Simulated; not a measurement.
# InGaP$_{2}$ (R3m), generalised stacking fault

Theory: DFT PBEsol, scalar-relativistic, plane waves, PAW. Cutoff 420 eV, Γ-centred 4×7×3 k-points, Gaussian smearing of 0.05 eV. No spin polarisation. Energies are free energies at this smearing, counted from the undisturbed cell; pressure is positive in compression.

Reference structure (relaxed at this level; it needn't be the usual structure):

```
CELL_PARAMETERS angstrom
0.00000 2.30882 -6.56187
-3.99900 0.00000 0.00000
-1.99950 10.38971 0.00000
ATOMIC_POSITIONS crystal
In 0.49786 0.83310 0.12381
In 0.49786 0.16643 0.45714
In 0.49786 0.49976 0.79048
Ga 0.99981 0.99998 0.79004
Ga 0.99981 0.33331 0.12338
Ga 0.99981 0.66665 0.45671
P 0.64191 0.96021 0.86958
P 0.64191 0.29355 0.20291
P 0.64191 0.62688 0.53624
P 0.11042 0.79005 0.20991
P 0.11042 0.12338 0.54324
P 0.11042 0.45671 0.87657
```

The cut lies on the cell's a–b face, a (1 0 -2) plane (indices in the standard cell, whose axes needn't be the Cartesian ones shown) of area 27.82 Å², between layers 2.42 Å apart. Vector c is tilted by f times 1·a + 0·b (length 6.956 Å) with the atoms' Cartesian places fixed: one unrelaxed fault a cell.

Question: Over the sampled range (0.0000 to 0.8000), is the undisturbed cell the lowest point?

Answer: Yes, every other sampled point lies higher.

Question: Does the gap on the k-mesh survive along the scan?

Answer: It is 0.66 eV in the undisturbed cell and reads zero at f = 0.3000, 0.4000, 0.6000. Where the gap reads zero the k-mesh, chosen for the insulator, is on the coarse side.

The scan:

```csv
f,γ (mJ/m²)
0.0000,0
0.1000,218
0.2000,879
0.3000,1511
0.4000,1442
0.6000,1091
0.8000,755
```

Cost: 7 runs of about 12 core-minutes in all, on Arm Neoverse V1 (shared hosts).